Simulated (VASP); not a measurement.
# Settings for AlP: effective masses

AlP, F-43m (no. 216), 2 atoms in the cell. PBE, effective masses by finite differences; PAW potentials P, Al (PBE set). VASP 6.6.1.

Wanted: masses at the band edges within 5 %; gap between the edges within 0.01 eV.

POSCAR:
```
AlP
1.0
    0.0000000000      2.7255000000      2.7255000000
    2.7255000000      0.0000000000      2.7255000000
    2.7255000000      2.7255000000      0.0000000000
P Al
1 1
Direct
    0.7500000000      0.7500000000      0.7500000000
    0.0000000000      0.0000000000      0.0000000000
```

The series start from Step in k (1/Å): 0.02; Cutoff ENCUT (eV): 500; k mesh: 7 × 7 × 7; SCF threshold EDIFF (eV): 1e-8. Each series keeps the choices made before it, and each single choice may use up half of a tolerance. Times cover all steps of a run.

## Step in k (1/Å)

| Step in k (1/Å) | Masses at the band edges, largest deviation | Gap between the edges (eV) | Time (s) |
|---|---|---|---|
| 0.1 | 5.9 % | 1.569 | 32 |
| 0.05 | 1.4 % | 1.569 | 32 |
| 0.02 | 0.31 % | 1.569 | 32 |
| 0.008 (reference) | 0 % | 1.569 | 32 |

Chosen: 0.05, the loosest value from which every tighter one stays within half of the tolerance.

## Cutoff ENCUT (eV)

| Cutoff ENCUT (eV) | Masses at the band edges, largest deviation | Gap between the edges (eV) | Time (s) |
|---|---|---|---|
| 300 | 1.9 % | 1.571 | 16 |
| 400 | 0.013 % | 1.569 | 38 |
| 500 | 0.2 % | 1.569 | 32 |
| 700 (reference) | 0 % | 1.569 | 70 |

Chosen: 300.

## k mesh

| k mesh | Masses at the band edges, largest deviation | Gap between the edges (eV) | Time (s) |
|---|---|---|---|
| 3 × 3 × 3 | 2.4 % | 1.502 | 16 |
| 5 × 5 × 5 | 0.32 % | 1.563 | 25 |
| 7 × 7 × 7 | 0.053 % | 1.571 | 16 |
| 9 × 9 × 9 | 0 % | 1.572 | 18 |
| 12 × 12 × 12 (reference) | 0 % | 1.572 | 29 |

Chosen: 7 × 7 × 7.

## SCF threshold EDIFF (eV)

| SCF threshold EDIFF (eV) | Masses at the band edges, largest deviation | Gap between the edges (eV) |
|---|---|---|
| 0.0001 | 0.018 % | 1.571 |
| 1e-6 | 0 % | 1.571 |
| 1e-8 (reference) | 0 % | 1.571 |

Chosen: 0.0001.

## All choices together

| Input | Masses at the band edges, largest deviation | Gap between the edges (eV) |
|---|---|---|
| program defaults, k points 0.5 per Å apart (naive) | 1.6 % | 1.545 |
| chosen settings | 2.5 % | 1.571 |
| reference settings throughout | 0 % | 1.570 |

The tolerance is met.

## The input

INCAR.step1:
```
ALGO     = Normal         # electronic algorithm
EDIFF    = 1E-4           # SCF threshold, eV
ENCUT    = 300            # plane-wave cutoff, eV
GGA      = PE             # functional
ISMEAR   = 0              # smearing method
KPAR     = 2            
LASPH    = T              # aspherical terms in the spheres
LCHARG   = F              # write CHGCAR
LREAL    = F              # projectors in reciprocal space
LWAVE    = T              # write WAVECAR
NBANDS   = 11             # bands
NELM     = 120            # most SCF steps
PREC     = Accurate       # precision mode
SIGMA    = 0.02           # smearing width, eV
```

INCAR.step2, as INCAR.step1 but for:
```
+ ISTART = 1
+ LORBIT = 10
```

INCAR.step3, as INCAR.step2 but for:
```
- LWAVE = T
+ LWAVE = F
```

KPOINTS:
```
Automatic mesh
0
Gamma
  7 7 7
  0 0 0
```

KPOINTS_OPT.step1:
```
path GXWKGLUWLK,UX
16
line-mode
reciprocal
 0.0000000000  0.0000000000  0.0000000000  G
 0.5000000000  0.0000000000  0.5000000000  X

 0.5000000000  0.0000000000  0.5000000000  X
 0.5000000000  0.2500000000  0.7500000000  W

 0.5000000000  0.2500000000  0.7500000000  W
 0.3750000000  0.3750000000  0.7500000000  K

 0.3750000000  0.3750000000  0.7500000000  K
 0.0000000000  0.0000000000  0.0000000000  G

 0.0000000000  0.0000000000  0.0000000000  G
[... 6 lines left out ...]
 0.5000000000  0.2500000000  0.7500000000  W

 0.5000000000  0.2500000000  0.7500000000  W
 0.5000000000  0.5000000000  0.5000000000  L

 0.5000000000  0.5000000000  0.5000000000  L
 0.3750000000  0.3750000000  0.7500000000  K

 0.6250000000  0.2500000000  0.6250000000  U
 0.5000000000  0.0000000000  0.5000000000  X
```

KPOINTS_OPT.step2:
```
band edges and their surroundings
46
Reciprocal
  0.0000000000   0.0000000000   0.0000000000 1
 -0.0000000000   0.0130133039   0.0130133039 1
  0.0000000000  -0.0130133039  -0.0130133039 1
  0.0130133039   0.0000000000   0.0130133039 1
 -0.0130133039   0.0000000000  -0.0130133039 1
  0.0130133039   0.0130133039   0.0000000000 1
 -0.0130133039  -0.0130133039   0.0000000000 1
  0.0130133039   0.0130133039   0.0260266078 1
 -0.0130133039   0.0130133039   0.0000000000 1
[... 30 lines left out ...]
  0.5000000000  -0.0130133039   0.5130133039 1
  0.5000000000   0.0130133039   0.4869866961 1
  0.4739733922  -0.0130133039   0.4869866961 1
  0.5092017954   0.0092017954   0.5184035909 1
  0.4907982046  -0.0092017954   0.4815964091 1
  0.5150264690   0.0150264690   0.5150264690 1
  0.4849735310  -0.0150264690   0.4849735310 1
```

KPOINTS_OPT.step3:
```
band edges and their surroundings
46
Reciprocal
  0.0000000000   0.0000000000   0.0000000000 1
 -0.0000000000   0.0216888399   0.0216888399 1
  0.0000000000  -0.0216888399  -0.0216888399 1
  0.0216888399   0.0000000000   0.0216888399 1
 -0.0216888399   0.0000000000  -0.0216888399 1
  0.0216888399   0.0216888399   0.0000000000 1
 -0.0216888399  -0.0216888399   0.0000000000 1
  0.0216888399   0.0216888399   0.0433776797 1
 -0.0216888399   0.0216888399   0.0000000000 1
[... 30 lines left out ...]
  0.5000000000  -0.0216888399   0.5216888399 1
  0.5000000000   0.0216888399   0.4783111601 1
  0.4566223203  -0.0216888399   0.4783111601 1
  0.5153363257   0.0153363257   0.5306726515 1
  0.4846636743  -0.0153363257   0.4693273485 1
  0.5250441151   0.0250441151   0.5250441151 1
  0.4749558849  -0.0250441151   0.4749558849 1
```

Commands (each step's output is kept before the next begins):
```
cat potpaw_PBE.64/P/POTCAR potpaw_PBE.64/Al/POTCAR > POTCAR
cp INCAR.step1 INCAR
cp KPOINTS_OPT.step1 KPOINTS_OPT
mpirun -np 2 vasp_std > vasp.out
cp INCAR.step2 INCAR
cp KPOINTS_OPT.step2 KPOINTS_OPT
mpirun -np 2 vasp_std > vasp.out
cp INCAR.step3 INCAR
cp KPOINTS_OPT.step3 KPOINTS_OPT
mpirun -np 2 vasp_std > vasp.out
```

Limits: very small steps in k measure the noise of the levels more than their curvature; spin-orbit coupling is left out, which splits the bands that meet at the valence top and changes their masses.

The chosen input took VASP 6.6.1 24 s on 2 cores (Intel Xeon Platinum 8375C @ 2.90GHz (Ice Lake)), a shared host.

## An input that fails: step far under the noise of the levels

It runs to its end, but against the unchanged starting input it is off by 9 % in the masses at the band edges, 0.000 eV in the gap between the edges.

Step in k (1/Å): 0.02 becomes 0.0005.

Changes against the starting input:
```
(step 3)
- EDIFF = 1e-08
+ EDIFF = 0.0001
```
